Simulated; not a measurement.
# RbBH4: the band gap up the ladder of functionals

One table from this session's results is given with a row withheld; the runs are named, their logs left out.

Program: an electronic-structure code. PAW datasets, plane waves. Calculated at 0 K for a non-magnetic cell.

## Starting point

The cell was relaxed beforehand with r2SCAN.

The symmetry is F-43m (No. 216, cubic); conventional cell a = 6.933 Å, 13.88 Å³ an atom. Near Rb stand 12 H at 2.93 Å; near B stand 4 H at 1.22 Å; near H stand 1 B at 1.22 Å.

As a file:

Space group F-43m (No. 216). a = 6.933 Å, b = 6.933 Å, c = 6.933 Å, α = 90.00°, β = 90.00°, γ = 90.00°
| atom | site | symmetry | x | y | z |
| --- | --- | --- | --- | --- | --- |
| Rb | 4a | -43m | 0.0000 | 0.0000 | 0.0000 |
| B | 4b | -43m | 0.5000 | 0.0000 | 0.0000 |
| H | 16e | .3m | 0.1020 | 0.3980 | 0.1020 |

Set-up of the first run:

Input file input.yaml:

```yaml
crystal:
  lattice:
    - [0.0, 3.466365069, 3.466365069]
    - [3.466365069, 0.0, 3.466365069]
    - [3.466365069, 3.466365069, 0.0]
  atoms:
    - { symbol: Rb, position: [0.0, 0.0, 0.0] }
    - { symbol: B, position: [0.5, 0.5, 0.5] }
    - { symbol: H, position: [0.6019746649, 0.6019746649, 0.6019746649] }
    - { symbol: H, position: [0.1940760054, 0.6019746649, 0.6019746649] }
    - { symbol: H, position: [0.6019746649, 0.6019746649, 0.1940760054] }
    - { symbol: H, position: [0.6019746649, 0.1940760054, 0.6019746649] }
kpoints:
  mp_grid: { grid: [6, 6, 6] }
  band_path:
    path:
      - [[0.0, 0.0, 0.0], [-0.5, -0.5, -5.328556932527e-34], [-0.375, -0.375, 0.25]]
      - [[-0.375, -2.732416033682e-17, 0.375], [0.0, 0.0, 0.0], [2.200492456866e-18, 2.200492456866e-18, 0.5], [-0.5, -0.25, 0.25], [-0.5, -0.5, -5.328556932527e-34]]
    npoints: 10
hamiltonian:
  xc: pbe
scf:
  occupations: { method: fermi_dirac, width: 0.02 }
  n_extra_bands: 5
output:
  forces: true
  stress: true
  eigenvalues: true
  write_density: true
  write_potential: true
  elf: true
  volumetric_format: npy
```

Run with:

```bash
> dft run input.yaml --threads 4 --pin off --max-ram 5529MiB --backend cpu --events-out ev --progress --plain --runs-dir out
```

Steps of the session up to this table: PBE band path; r2SCAN at the same geometry; HSE06; PBE+SOC at the same geometry; Single point with PBE0; LDA; Single point with DDH-PBE0; r2SCANh at the same geometry.

One of the session's tables, all rows but one given; the rest of the session is left out.

```
   level  gap (eV)
     PBE      6.09
  r2SCAN      6.49
   HSE06      7.34
 PBE+SOC      6.09
    PBE0         ?
     LDA      5.64
DDH-PBE0      9.61
 r2SCANh      7.21
```

Estimate the missing values for PBE0.

As computed: gap (eV): 8.10. In the column «gap (eV)» it lies between HSE06 (7.34) and DDH-PBE0 (9.61).

Meshes: PBE 6×6×6, r2SCAN 6×6×6, HSE06 4×4×4, PBE+SOC 6×6×6, PBE0 4×4×4, LDA 6×6×6, DDH-PBE0 4×4×4, r2SCANh 4×4×4

In words: LDA gives the least gap, 5.64 eV, and DDH-PBE0 the largest, 9.61 eV. PBE reaches 83 % of the HSE06 value, and r2SCAN 88 %. PBE0 lies 0.76 eV above HSE06, which differs from it by screening the long-range exchange.

Caveats from the session: Warnings in the runs' records: stress exchange threshold loose, stress scf threshold loose.

Cost: 8 timed runs behind this (inputs of 6 atoms) took 0.78 to 18 s of wall time each (median 7.8 s), on 4 threads of Arm Neoverse V2. For example: LDA single point, 0.78 s; PBE band structure, 1.4 s; r2SCAN single point, 1.7 s; PBE0 single point, 13 s; HSE06 single point, 13 s; r2SCANh single point, 17 s. The times give a sense of scale, and aren't a controlled comparison. The hosts were shared with other jobs. The program was a development build.
